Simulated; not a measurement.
The system is CrB2.

```
CELL_PARAMETERS angstrom
2.97000 0.00000 0.00000
-1.48500 2.57210 0.00000
0.00000 0.00000 3.07000
ATOMIC_POSITIONS crystal
Cr 0.00000 0.00000 0.00000
B 0.66667 0.33333 0.50000
B 0.33333 0.66667 0.50000
```

| Quantity | Value |
| --- | --- |
| Program | unnamed code |
| Task | relaxation of cell and atoms |
| Functional | BLYP |
| Dispersion | D4 |
| Potentials or basis | built-in PAW |
| Cutoff | 420 eV (not typed: the program's choice for these potentials) |
| k mesh | 10 × 10 × 9 |
| Occupations | fermi-dirac, width 0.05 eV |
| Spin | collinear spin, ferromagnetic start |
| Starting moments | [3.0, 0.0, 0.0] μB |

At the start: volume 7.82 Å³/atom.

**Question.** Where does the relaxation end?

**Answer.** It ends after 7 steps and the volume is 7.42 Å³/atom (-5.1 %); space group P6/mmm (No. 191, to 0.05 Å); moment 1.02 μB per cell.

Step by step:
| step | energy change (eV) | largest force (eV/Å) | volume (Å³) |
| --- | --- | --- | --- |
| 1 | 0.0000 | 0.0000 | 23.45 |
| 2 | -0.0385 | 0.0000 | 22.81 |
| 3 | -0.0502 | 0.0000 | 22.22 |
| 4 | -0.0502 | 0.0000 | 22.26 |
| 5 | -0.0484 | 0.0000 | 22.26 |
| 6 | -0.0485 | 0.0000 | 22.25 |
| 7 | -0.0484 | 0.0000 | 22.25 |

Final structure:
```
Cr B
1.0
     2.92152    0.00000    0.00000
    -1.46076    2.53011    0.00000
     0.00000    0.00000    3.01020
Cr B
1 2
Direct
  0.00000 0.00000 0.00000
  0.66667 0.33333 0.50000
  0.33333 0.66667 0.50000
```

Caveat: the plane-wave basis is chosen anew once the cell has moved, so the energies of steps on either side of that aren't comparable; the pressure holds a Pulay correction of +0.3 GPa for the finite cutoff; a cell with one magnetic atom can't hold antiferromagnetic order, which such compounds often take; the PAW data sets come from PBE, with cores solved anew for the run's functional, which leaves a small shift of forces and pressure.

Cost: the BLYP+D4 cell relaxation behind this (3 atoms in its input) took 12 s on 2 threads of Intel Xeon Platinum 8488C (Sapphire Rapids), with a peak memory of 0.41 GiB. Command: `dft run input.yaml --threads 2 --pin off --max-ram 5632MiB --backend cpu --events-out ev --progress --plain --runs-dir out`. The host was shared, so the time is rough. The program was a development build.
